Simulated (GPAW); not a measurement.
Crystal: SnTe.

```
Te Sn
1.0
     0.00000    3.15085    3.15085
     3.15085    0.00000    3.15085
     3.15085    3.15085    0.00000
Te Sn
1 1
Direct
  0.50000 0.50000 0.50000
  0.00000 0.00000 0.00000
```

| Property | Result |
| --- | --- |
| Program | GPAW 26.7.0 |
| Task | relaxation of cell and atoms |
| Functional | RPBE |
| Potentials or basis | the program's PAW data sets (release 1.2.1) made for this functional |
| Cutoff | 600 eV |
| Basis | pw |
| k mesh | 7 × 7 × 7 |
| Occupations | fermi-dirac, width 0.05 eV |
| Spin | no spin polarisation |

At the start: pressure 3.4 GPa; volume 31.28 Å³/atom.

**Question.** How do energy, volume and symmetry change on relaxing?

**Answer.** Over 5 steps the energy falls by 25.4 meV/atom and the volume is 33.91 Å³/atom (+8.4 %); space group Fm-3m (No. 225, to 0.05 Å).

Step by step:
```
step  energy change (eV)  largest force (eV/Å)  pressure (GPa)  volume (Å³)
   1              0.0000                0.0000            3.39        62.56
   2             -0.0123                0.0000            2.90        63.19
   3             -0.0305                0.0000            2.03        64.36
   4             -0.0456                0.0000            0.99        65.97
   5             -0.0509                0.0000           -0.07        67.82
```

Final structure:
```
Te Sn
1.0
     0.00000    3.23671    3.23671
     3.23671    0.00000    3.23671
     3.23671    3.23671    0.00000
Te Sn
1 1
Direct
  0.50000 0.50000 0.50000
  0.00000 0.00000 0.00000
```

Caveat: the real-space grid changes only in steps as the cell moves.

Run time: the RPBE cell relaxation behind this (2 atoms in its input) took 90 s of wall time on one thread of Arm Neoverse V1. The host was shared with other jobs.
